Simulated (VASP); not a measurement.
Runs of VASP 6.6.1 on Ca3PbO. The structure is cubic, space group Pm-3m (No. 221). Conventional cell: a = 4.847 Å, b = 4.847 Å, c = 4.847 Å, α = 90.00°, β = 90.00°, γ = 90.00°. Around Pb (site symmetry m-3m) lie 12 Ca at 3.43 Å. Ca (site symmetry 4/mmm) has 2 O at 2.42 Å as nearest neighbours. O (site symmetry m-3m) is surrounded by 6 Ca at 2.42 Å. 

| level | gap on the mesh (eV) | pressure (GPa) | relaxed volume (Å³/atom) |
| --- | --- | --- | --- |
| vdW-DF-cx | none | 0.0 | (b) |
| vdW-DF | none | 0.0 | 23.78 |
| optB88-vdW | none | 0.1 | 22.51 |
| rev-vdW-DF2 | none | 0.0 | (a) |
| BEEF-vdW | none | 0.0 | 23.66 |
| vdW-DF2 | none | 0.0 | (c) |
| optPBE-vdW | none | 0.0 | 23.04 |
| optB86b-vdW | none | 0.0 | 22.39 |

Alike in all rows: task relaxation of cell and atoms; potentials or basis VASP PAW PBE potentials, release 64 (Pb_d, Ca_sv, O); no spin polarisation; cell relaxed; k mesh 6 × 6 × 6; cutoff (eV) 600; smearing fermi-dirac 0.05 eV.

Task: Fill in the values left out.

Result: (a) 22.47; (b) 22.24; (c) 23.96.

Caveats: the PAW data sets were made with another functional, which shifts forces and pressure a little.

A k mesh can miss the band edges, and the runs leave out spin-orbit coupling on Pb.

A gap of «none» marks a metal or a gap under the smearing width.

Runs at the PBE level aren't shown here.

Cost: 8 timed runs behind this (inputs of 5 atoms) took 3 to 7.8 min of wall time each (median 3.8 min), on one MPI rank of Intel Xeon 6975P-C (Granite Rapids). Of these: rev-vdW-DF2 cell relaxation, 3 min; optB86b-vdW cell relaxation, 3.6 min; optPBE-vdW cell relaxation, 4.3 min; vdW-DF2 cell relaxation, 7.8 min. The times give a sense of scale, and aren't a controlled comparison. The hosts were shared, so the times are rough.
